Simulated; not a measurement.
Theory: DFT PBE, scalar-relativistic, plane waves, PAW. Settings: cutoff 420 eV, Γ-centred meshes no coarser than 0.19 Å⁻¹ for metals and 0.3 Å⁻¹ for insulators (2π included), Gaussian smearing.

All energies are static (0 K, no zero-point motion). Only the structures computed here compete, so a lower one can exist. For metals, differences of a few meV/atom aren't resolved. Weakly bound directions are ill-defined at this level, which has no dispersion term (BeI2 Ibam, BeI2 P4_2/nmc, BeI2 I4_1/amd). Spin–orbit coupling is left out. No run is spin-polarised.

4 distinct structures were compared, and 3 of them are shown here.

Problem. Order these relaxed structures of BeI2 by energy, lowest first, with the energy over the lowest of them.
A. Space group Ibam (No. 72), orthorhombic, a = 7.021 Å, b = 12.693 Å, c = 6.127 Å. Be has 4 I at 2.43 Å and 2 Be at 3.06 Å; around I lie 2 Be at 2.43 Å.
B. Space group I4_1/amd (No. 141), tetragonal, a = 8.487 Å, c = 9.223 Å. Be has 2 I at 2.17 Å; around I lie 1 Be at 2.17 Å.
C. Space group P4_2/nmc (No. 137), tetragonal, a = 3.941 Å, c = 14.337 Å. Be is coordinated by 4 I at 2.45 Å; I has 2 Be at 2.45 Å.

Solution. A (0 meV/atom), C (49 meV/atom), B (268 meV/atom).

Run times: 7 of the runs behind this (PBE cell relaxation; inputs of 2 to 6 atoms) took 17 to 93 s of wall time each (median 73 s), on 1 to 4 threads of Arm Neoverse V2 or Intel Xeon Platinum 8375C (Ice Lake), where recorded. Some hosts were shared with other jobs. The program was a development build.
